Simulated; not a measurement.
How the vibrations of YOF change with volume

All numbers below come from DFT PBEsol, scalar-relativistic, plane waves, PAW. Cutoff 420 eV, 6×6×6 k-points (Γ-centred), fixed occupations. No spin polarisation. Phonons by linear response, acoustic sum rule imposed.

Equilibrium structure at this level:
```
Y O F
1.0
     1.88702    1.08947    6.27332
    -1.88702    1.08947    6.27332
     0.00000   -2.17894    6.27332
Y O F
2 2 2
Direct
  0.24126 0.24126 0.24126
  0.75874 0.75874 0.75874
  0.12153 0.12153 0.12153
  0.87847 0.87847 0.87847
  0.36985 0.36985 0.36985
  0.63015 0.63015 0.63015
```

Cells at 0.98 and 1.02 times the equilibrium volume were relaxed in shape and atoms as far as symmetry leaves them free; γ = −d ln ν / d ln V, modes matched by rank.

Q: Give the optical frequencies at Γ without the LO field (cm⁻¹) at the three volumes and the mode Grüneisen parameters.

A:
```
0.98 V    V  1.02 V     γ  degeneracy
   138  135     132  1.03           2
   239  227     216  2.63           2
   246  233     219  3.00           1
   257  239     221  3.86           1
   315  301     289  2.16           2
   363  353     344  1.33           1
   427  412     399  1.69           2
   474  460     447  1.44           2
   479  470     462  0.90           1
   490  482     475  0.80           1
```

Q: What pressures hold the two strained cells, and what bulk modulus follows?

A: 3.04 GPa at 0.98 V and -2.70 GPa at 1.02 V, so B = −dP/d ln V ≈ 143 GPa.

Q: How does the gap respond?

A: It is 4.99, 4.96 and 4.92 eV at 0.98, 1 and 1.02 V: dE_g/d ln V = -1.6 eV.

Q: And the dielectric constants (a third of the trace)?

A: ε∞: 3.50, 3.48, 3.47; ε0: 12.3, 13.0, 13.9, in order of rising volume.

Wall-clock times, where recorded: PBEsol cell relaxation (6 atoms), 9.1 s; PBEsol fixed-volume relaxation (2 runs, 6 atoms), 29 to 36 s each; PBEsol phonon run (3 runs), 5.4 to 8.9 min each. They ran on 2 threads of AMD EPYC (Zen 3) or Arm Neoverse V1. Launch command: `dft run input.yaml --threads 2 --pin off --max-ram 7168MiB --backend cpu --events-out ev --progress --plain --runs-dir out`. The times give a sense of scale, and aren't a controlled comparison. The hosts were shared, so the times are rough. The program was a development build.
